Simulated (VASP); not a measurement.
# SrGa2 (P6/mmm) in VASP: notebook

One crystal, SrGa2, is run at these levels: PBEsol; tasks: electric field gradients.

Everything below comes from runs of VASP 6.6.1. Logs are shortened: lines on timing, memory, paths and dates and some standing lists are left out, and cuts for length are marked.

## Step 1: Starting point

The structure is hexagonal, space group P6/mmm (No. 191). Conventional cell: a = 4.308 Å, b = 4.308 Å, c = 4.801 Å, α = 90.00°, β = 90.00°, γ = 120.00°. Sr (site symmetry 6/mmm) is surrounded by 12 Ga at 3.46 Å. Ga (site symmetry -6m2) is surrounded by 3 Ga at 2.49 Å.

The cell comes from a database or a generator and needn't be the stable form of this composition.

## Step 2: Electric field gradients, PBEsol

Input file INCAR:

```
ALGO = Normal
EDIFF = 1E-7
ENCUT = 520
GGA = PS
ISIF = 2
ISMEAR = -1
LASPH = T
LCHARG = F
LEFG = T
LREAL = F
LWAVE = F
NELM = 80
PREC = Accurate
SIGMA = 0.05
```

Input file KPOINTS:

```
k-points
0
Gamma
  13 13 10
```

Input file POSCAR:

```
SrGa2
1.0
    4.3078587094      0.0000000000      0.0000000000
   -2.1539293547      3.7307150782      0.0000000000
    0.0000000000      0.0000000000      4.8005442900
Sr Ga
1 2
Direct
    0.0000000000      0.0000000000      0.0000000000
    0.3333333300      0.6666666700      0.5000000000
    0.6666666700      0.3333333300      0.5000000000
```

Potentials or basis: VASP PAW PBE potentials, release 64 (Sr_sv, Ga_d).

Run with:

```console
$ cat potpaw_PBE.64/Sr_sv/POTCAR potpaw_PBE.64/Ga_d/POTCAR > POTCAR
$ mpirun -np 1 vasp_std > vasp.out
```

OUTCAR:

```text
EDIFF = 1E-7
   ENCUT = 520
   GGA = PS
   ISIF = 2
   ISMEAR = -1
   LASPH = T
   LREAL = F
   NELM = 80
   PREC = Accurate

 ion  position               nearest neighbor table
   1  0.000  0.000  0.000-   2 3.46   3 3.46   2 3.46   3 3.46   2 3.46   2 3.46   3 3.46   3 3.46
                             3 3.46   3 3.46   2 3.46   2 3.46
   2  0.333  0.667  0.500-   3 2.49   3 2.49   3 2.49   1 3.46   1 3.46   1 3.46   1 3.46   1 3.46
                             1 3.46
   3  0.667  0.333  0.500-   2 2.49   2 2.49   2 2.49   1 3.46   1 3.46   1 3.46   1 3.46   1 3.46
                             1 3.46

  LATTYP: Found a hexagonal cell.
 ALAT       =     4.3078587094
 C/A-ratio  =     1.1143690204

  Lattice vectors:

 A1 = (   4.3078587094,   0.0000000000,   0.0000000000)
 A2 = (  -2.1539293547,   3.7307150782,   0.0000000000)
 A3 = (   0.0000000000,   0.0000000000,   4.8005442900)

Analysis of symmetry for initial positions (statically):
=====================================================================
 Subroutine PRICEL returns:
 Original cell was already a primitive cell.

 Routine SETGRP: Setting up the symmetry group for a
 hexagonal supercell.

 Subroutine GETGRP returns: Found 24 space group operations
 (whereof 24 operations were pure point group operations)
 out of a pool of 24 trial point group operations.

The static configuration has the point symmetry D_6h.

Analysis of symmetry for dynamics (positions and initial velocities):
=====================================================================
 Subroutine PRICEL returns:
 Original cell was already a primitive cell.

 Routine SETGRP: Setting up the symmetry group for a
 hexagonal supercell.

 Subroutine GETGRP returns: Found 24 space group operations
 (whereof 24 operations were pure point group operations)
 out of a pool of 24 trial point group operations.

The dynamic configuration has the point symmetry D_6h.

 Subroutine INISYM returns: Found 24 space group operations
 (whereof 24 operations are pure point group operations),
 and found     1 'primitive' translations

[... 127 lines left out ...]
 non-spin polarized calculation
  energy-cutoff  :      520.00
  volume of cell :       77.15
 maximum number of plane-waves:      2096
   NGX = 17   NGY = 17   NGZ = 17

 number of electron      36.0000016 magnetization

 Free energy of the ion-electron system (eV)
  ---------------------------------------------------
  ext. energy  EPLUGINS =         0.00000000
  ---------------------------------------------------
  free energy    TOTEN  =       -10.08715822 eV

  energy without entropy =      -10.07622600  energy(sigma->0) =      -10.08169211

 E-fermi :   3.3874     XC(G=0):  -9.7294

 val. band max:        3.3834683670   @ k =   0.4615  -0.0000   0.3000
 cond. band min:       3.3969968504   @ k =   0.1538  -0.0000   0.0000
 fundamental gap:      0.0135284834
 Fermi energy:         3.3874415671

 k-point     1 :       0.0000    0.0000    0.0000
  band No.  band energies     occupation
      1     -31.8859      2.00000
      2     -13.9289      2.00000
      3     -13.8724      2.00000
      4     -13.8724      2.00000
      5     -11.1586      2.00000
      6     -11.0628      2.00000
[... 589 lines left out ...]
     21       6.9529      0.00000
     22       7.1292      0.00000

 [... further k-points ...]
[... 5 lines left out ...]
  --------------------------------------------------------------------------------------
  -------------------------------------------------------------------------------------
  Total       -0.3603866     -0.3603866     -0.7080951      0.0000000     -0.0000000      0.0000000
  in kB       -7.4840252     -7.4840252    -14.7047673      0.0000000     -0.0000000      0.0000000
  external PRESSURE =      -9.8909392 kB  Pullay stress =       0.0000000 kB

 VOLUME and BASIS-vectors are now :
 -----------------------------------------------------------------------------
  energy-cutoff  :      520.00
  volume of cell :       77.15
      direct lattice vectors                 reciprocal lattice vectors
     4.307858709  0.000000000  0.000000000     0.232133890  0.134022564  0.000000000
    -2.153929355  3.730715078  0.000000000     0.000000000  0.268045128  0.000000000
     0.000000000  0.000000000  4.800544290     0.000000000  0.000000000  0.208309712

 POSITION                                       TOTAL-FORCE (eV/Angst)
 -----------------------------------------------------------------------------------
      0.00000      0.00000      0.00000        -0.000000      0.000000      0.000000
     -0.00000      2.48714      2.40027        -0.000000      0.000000      0.000000
      2.15393      1.24357      2.40027         0.000000      0.000000      0.000000
 -----------------------------------------------------------------------------------
    total drift:                               -0.000000      0.000000     -0.000000

  FREE ENERGIE OF THE ION-ELECTRON SYSTEM (eV)
  ---------------------------------------------------
  free  energy   TOTEN  =       -10.0871582231 eV

  energy  without entropy=      -10.0762260043  energy(sigma->0) =      -10.08169211

 Electric field gradients (V/A^2)
---------------------------------------------------------------------
 ion       V_xx      V_yy      V_zz      V_xy      V_xz      V_yz
---------------------------------------------------------------------
   1       1.249     1.249    -2.499     0.000    -0.000     0.000
   2     -17.889   -17.891    35.780    -0.002    -0.000    -0.000
   3     -17.889   -17.891    35.780    -0.002    -0.000    -0.000
---------------------------------------------------------------------

 Electric field gradients after diagonalization (V/A^2)
 (convention: |V_zz| > |V_xx| > |V_yy|)
----------------------------------------------------------------------
 ion       V_xx      V_yy      V_zz     asymmetry (V_yy - V_xx)/ V_zz
----------------------------------------------------------------------
   1       1.249     1.249    -2.499       0.000
   2     -17.892   -17.887    35.780       0.000
   3     -17.892   -17.887    35.780       0.000
----------------------------------------------------------------------

           NMR quadrupolar parameters

 Cq : quadrupolar parameter    Cq=e*Q*V_zz/h
 eta: asymmetry parameters     (V_yy - V_xx)/ V_zz
 Q  : nuclear electric quadrupole moment in mb (millibarn)
----------------------------------------------------------------------
 ion       Cq(MHz)       eta       Q (mb)
----------------------------------------------------------------------
   1      -0.006       0.000       1.000
   2       0.087       0.000       1.000
   3       0.087       0.000       1.000
----------------------------------------------------------------------
```

OSZICAR:

```text
N       E                     dE             d eps       ncg     rms          rms(c)
DAV:   1     0.265853273215E+03    0.26585E+03   -0.18450E+04  5550   0.249E+03
DAV:   2     0.165545495204E+02   -0.24930E+03   -0.24425E+03  6024   0.484E+02
DAV:   3    -0.922201871445E+01   -0.25777E+02   -0.25518E+02  6462   0.137E+02
DAV:   4    -0.102880861321E+02   -0.10661E+01   -0.10628E+01  9632   0.246E+01
DAV:   5    -0.103087599103E+02   -0.20674E-01   -0.20670E-01  7030   0.291E+00    0.162E+01
DAV:   6    -0.101321422831E+02    0.17662E+00   -0.25291E-01  7168   0.644E+00    0.978E+00
DAV:   7    -0.100901816973E+02    0.41961E-01   -0.28368E-01  7642   0.466E+00    0.782E-01
DAV:   8    -0.100873446919E+02    0.28370E-02   -0.36461E-02  7884   0.188E+00    0.247E-01
DAV:   9    -0.100871344683E+02    0.21022E-03   -0.38120E-03  7658   0.342E-01    0.969E-02
DAV:  10    -0.100871526648E+02   -0.18196E-04   -0.19176E-04  7440   0.902E-02    0.419E-02
DAV:  11    -0.100871584743E+02   -0.58095E-05   -0.18265E-05  9510   0.260E-02    0.857E-03
DAV:  12    -0.100871583138E+02    0.16058E-06   -0.94809E-07  6712   0.724E-03    0.542E-03
DAV:  13    -0.100871582231E+02    0.90661E-07   -0.18449E-07  5418   0.337E-03
   1 F= -.10087158E+02 E0= -.10081692E+02  d E =-.109322E-01
```

Wall time 92 s (1 thread of Intel Xeon Platinum 8488C (Sapphire Rapids), shared host); peak memory 0.34 GiB.

Results:

| Item | Value |
| --- | --- |
| Free energy | -10.0872 eV |
| Pressure | -1.0 GPa |
| Band gap on the k mesh | none (metal or under the smearing width) |

Electric field gradients, principal values (V/Å²):
| atom | Vxx | Vyy | Vzz |
| --- | --- | --- | --- |
| 1 Sr | 1.249 | 1.249 | -2.499 |
| 2 Ga | -17.887 | -17.892 | 35.780 |
| 3 Ga | -17.887 | -17.892 | 35.780 |

Caveat: the PAW data sets were made with another functional, which shifts forces and pressure a little.

## Step 3: Electric field gradients, PBEsol

INCAR: that of step 2 with these lines changed.

```diff
@@ -2,3 +2,3 @@
 EDIFF = 1E-7
-ENCUT = 520
+ENCUT = 700
 GGA = PS
```

Input file KPOINTS:

```
k-points
0
Gamma
  9 9 7
```

POSCAR is that of step 2.

Potentials or basis: VASP PAW PBE potentials, release 64 (Sr_sv, Ga_d).

Run with:

```console
$ cat potpaw_PBE.64/Sr_sv/POTCAR potpaw_PBE.64/Ga_d/POTCAR > POTCAR
$ mpirun -np 1 vasp_std > vasp.out
```

OUTCAR:

```text
EDIFF = 1E-7
   ENCUT = 700
   GGA = PS
   ISIF = 2
   ISMEAR = -1
   LASPH = T
   LREAL = F
   NELM = 80
   PREC = Accurate

 ion  position               nearest neighbor table
   1  0.000  0.000  0.000-   2 3.46   3 3.46   2 3.46   3 3.46   2 3.46   2 3.46   3 3.46   3 3.46
                             3 3.46   3 3.46   2 3.46   2 3.46
   2  0.333  0.667  0.500-   3 2.49   3 2.49   3 2.49   1 3.46   1 3.46   1 3.46   1 3.46   1 3.46
                             1 3.46
   3  0.667  0.333  0.500-   2 2.49   2 2.49   2 2.49   1 3.46   1 3.46   1 3.46   1 3.46   1 3.46
                             1 3.46

  LATTYP: Found a hexagonal cell.
 ALAT       =     4.3078587094
 C/A-ratio  =     1.1143690204

  Lattice vectors:

 A1 = (   4.3078587094,   0.0000000000,   0.0000000000)
 A2 = (  -2.1539293547,   3.7307150782,   0.0000000000)
 A3 = (   0.0000000000,   0.0000000000,   4.8005442900)

Analysis of symmetry for initial positions (statically):
=====================================================================
 Subroutine PRICEL returns:
 Original cell was already a primitive cell.

 Routine SETGRP: Setting up the symmetry group for a
 hexagonal supercell.

 Subroutine GETGRP returns: Found 24 space group operations
 (whereof 24 operations were pure point group operations)
 out of a pool of 24 trial point group operations.

The static configuration has the point symmetry D_6h.

Analysis of symmetry for dynamics (positions and initial velocities):
=====================================================================
 Subroutine PRICEL returns:
 Original cell was already a primitive cell.

 Routine SETGRP: Setting up the symmetry group for a
 hexagonal supercell.

 Subroutine GETGRP returns: Found 24 space group operations
 (whereof 24 operations were pure point group operations)
 out of a pool of 24 trial point group operations.

The dynamic configuration has the point symmetry D_6h.

 Subroutine INISYM returns: Found 24 space group operations
 (whereof 24 operations are pure point group operations),
 and found     1 'primitive' translations

----------------------------------------------------------------------------------------

                                     Primitive cell

  volume of cell :      77.1514

  direct lattice vectors                    reciprocal lattice vectors
     4.307858709  0.000000000  0.000000000     0.232133890  0.134022564  0.000000000
    -2.153929355  3.730715078  0.000000000     0.000000000  0.268045128  0.000000000
     0.000000000  0.000000000  4.800544290     0.000000000  0.000000000  0.208309712

  length of vectors
     4.307858709  4.307858709  4.800544290     0.268045128  0.268045128  0.208309712

  position of ions in fractional coordinates (direct lattice)
     0.000000000  0.000000000  0.000000000
     0.333333330  0.666666670  0.500000000
     0.666666670  0.333333330  0.500000000

  ion indices of the primitive-cell ions
   primitive index   ion index
                 1           1
                 2           2
                 3           3
[... 77 lines left out ...]
   NFREE  =      0    steps in history (QN), initial steepest desc. (CG)
   ISIF   =      2    stress and relaxation
   ISYM   =      2    0-nonsym 1-usesym 2-fastsym
   POTIM  = 0.5000    time-step for ionic-motion
   TEBEG  =    0.0;   TEEND  =   0.0 temperature during run
   PSTRESS=    0.0 pullay stress
   NELECT =      36.0000    total number of electrons
   NUPDOWN=      -1.0000    fix difference up-down
   EMIN   =  10.00;   EMAX   =-10.00  energy-range for DOS
   EFERMI =   0.00;   METHOD = LEGACY
   ISMEAR =    -1;   SIGMA  =   0.05  broadening in eV -4-tet -1-fermi 0-gaus
   EFERMI_NEDOS =   21; number of points for ismear=-14 and -15
   IALGO  =     38    algorithm
   IMIX   =      4    mixing-type and parameters
     AMIX     =   0.40;   BMIX     =  1.00
     AMIX_MAG =   1.60;   BMIX_MAG =  1.00
  volume/ion in A,a.u.               =      25.72       173.55
  Fermi-wavevector in a.u.,A,eV,Ry     =   1.269778  2.399532 21.937151  1.612335
  Thomas-Fermi vector in A             =   2.402801
   LORBIT       =      0    0 simple, 1 ext, 2 COOP (PROOUT), +10 PAW based schemes
   GGA     = PS    functional components
   LHFCALC =     F    Hartree Fock is set to
   AEXX    =    0.0000 exact exchange contribution
   IVDW    =     0    specifies the selected vdW correction
   LEPSILON=     F    determine dielectric tensor
   LRPA    =     F    only Hartree local field effects (RPA)
 non-spin polarized calculation
  energy-cutoff  :      700.00
  volume of cell :       77.15
 maximum number of plane-waves:      3284
 NGX is ok and might be reduce to    40
   NGX = 19   NGY = 19   NGZ = 21

 number of electron      36.0000002 magnetization

 Free energy of the ion-electron system (eV)
  ---------------------------------------------------
  ext. energy  EPLUGINS =         0.00000000
  ---------------------------------------------------
  free energy    TOTEN  =       -10.09200601 eV

  energy without entropy =      -10.08473539  energy(sigma->0) =      -10.08837070

 E-fermi :   3.3928     XC(G=0):  -9.7280

 val. band max:        3.3836415123   @ k =   0.4444   0.1111   0.2857
 cond. band min:       3.5131451022   @ k =   0.3333   0.1111   0.4286
 fundamental gap:      0.1295035899
 Fermi energy:         3.3927852048

 k-point     1 :       0.0000    0.0000    0.0000
  band No.  band energies     occupation
      1     -31.8962      2.00000
      2     -13.9348      2.00000
      3     -13.8847      2.00000
      4     -13.8847      2.00000
      5     -11.1466      2.00000
      6     -11.0471      2.00000
[... 589 lines left out ...]
     21       6.9233      0.00000
     22       7.7909      0.00000

 [... further k-points ...]
[... 5 lines left out ...]
  --------------------------------------------------------------------------------------
  -------------------------------------------------------------------------------------
  Total       -0.3728558     -0.3728558     -0.7284292      0.0000000      0.0000000      0.0000000
  in kB       -7.7429689     -7.7429689    -15.1270381      0.0000000      0.0000000      0.0000000
  external PRESSURE =     -10.2043253 kB  Pullay stress =       0.0000000 kB

 VOLUME and BASIS-vectors are now :
 -----------------------------------------------------------------------------
  energy-cutoff  :      700.00
  volume of cell :       77.15
      direct lattice vectors                 reciprocal lattice vectors
     4.307858709  0.000000000  0.000000000     0.232133890  0.134022564  0.000000000
    -2.153929355  3.730715078  0.000000000     0.000000000  0.268045128  0.000000000
     0.000000000  0.000000000  4.800544290     0.000000000  0.000000000  0.208309712

 POSITION                                       TOTAL-FORCE (eV/Angst)
 -----------------------------------------------------------------------------------
      0.00000      0.00000      0.00000         0.000000      0.000000      0.000000
     -0.00000      2.48714      2.40027        -0.000000      0.000000      0.000000
      2.15393      1.24357      2.40027         0.000000     -0.000000     -0.000000
 -----------------------------------------------------------------------------------
    total drift:                                0.000000     -0.000000      0.000000

  FREE ENERGIE OF THE ION-ELECTRON SYSTEM (eV)
  ---------------------------------------------------
  free  energy   TOTEN  =       -10.0920060107 eV

  energy  without entropy=      -10.0847353863  energy(sigma->0) =      -10.08837070

 Electric field gradients (V/A^2)
---------------------------------------------------------------------
 ion       V_xx      V_yy      V_zz      V_xy      V_xz      V_yz
---------------------------------------------------------------------
   1       1.893     1.893    -3.786    -0.000    -0.000     0.000
   2     -19.468   -19.469    38.937    -0.001    -0.000    -0.000
   3     -19.468   -19.469    38.937    -0.001    -0.000     0.000
---------------------------------------------------------------------

 Electric field gradients after diagonalization (V/A^2)
 (convention: |V_zz| > |V_xx| > |V_yy|)
----------------------------------------------------------------------
 ion       V_xx      V_yy      V_zz     asymmetry (V_yy - V_xx)/ V_zz
----------------------------------------------------------------------
   1       1.893     1.893    -3.786       0.000
   2     -19.470   -19.467    38.937       0.000
   3     -19.470   -19.467    38.937       0.000
----------------------------------------------------------------------

           NMR quadrupolar parameters

 Cq : quadrupolar parameter    Cq=e*Q*V_zz/h
 eta: asymmetry parameters     (V_yy - V_xx)/ V_zz
 Q  : nuclear electric quadrupole moment in mb (millibarn)
----------------------------------------------------------------------
 ion       Cq(MHz)       eta       Q (mb)
----------------------------------------------------------------------
   1      -0.009       0.000       1.000
   2       0.094       0.000       1.000
   3       0.094       0.000       1.000
----------------------------------------------------------------------
```

stdout:

```text
POSCAR found type information on POSCAR SrGa
 POSCAR found :  2 types and       3 ions
 scaLAPACK will be used
 -----------------------------------------------------------------------------
|                                                                             |
|                                                                             |
|     You enforced a specific xc type in the INCAR file but a different       |
|     I HOPE YOU KNOW WHAT YOU ARE DOING!                                     |
|                                                                             |
 -----------------------------------------------------------------------------

 LDA part: xc-table for (Slater+PW92), standard interpolation
 POSCAR, INCAR and KPOINTS ok, starting setup
 FFT: planning ... GRIDC
 FFT: planning ... GRID_SOFT
 FFT: planning ... GRID
 WAVECAR not read
 entering main loop
ion   1

ion   2

ion   3
```

Wall time 75 s (1 thread of Intel Xeon Platinum 8488C (Sapphire Rapids), shared host); peak memory 0.32 GiB.

Results:

| Property | Result |
| --- | --- |
| Free energy | -10.0920 eV |
| Pressure | -1.0 GPa |
| Band gap on the k mesh | none (metal or under the smearing width) |

Stress tensor (GPa, compression positive):
```
-0.77  0.00  0.00
 0.00 -0.77  0.00
 0.00  0.00 -1.51
```

Levels at points of the mesh, in eV from the Fermi level:
```tsv
k point	band 15	band 16	band 17	band 18	band 19	band 20	band 21	band 22
(0.00, 0.00, 0.00)	-8.88	-0.68	0.26	0.26	0.37	1.20	4.30	4.30
```

Electric field gradients, principal values (V/Å²):
```
atom      Vxx      Vyy     Vzz
1 Sr    1.893    1.893  -3.786
2 Ga  -19.467  -19.470  38.937
3 Ga  -19.467  -19.470  38.937
```

Caveat: the PAW data sets were made with another functional, which shifts forces and pressure a little.

[end of part 1 of 2]
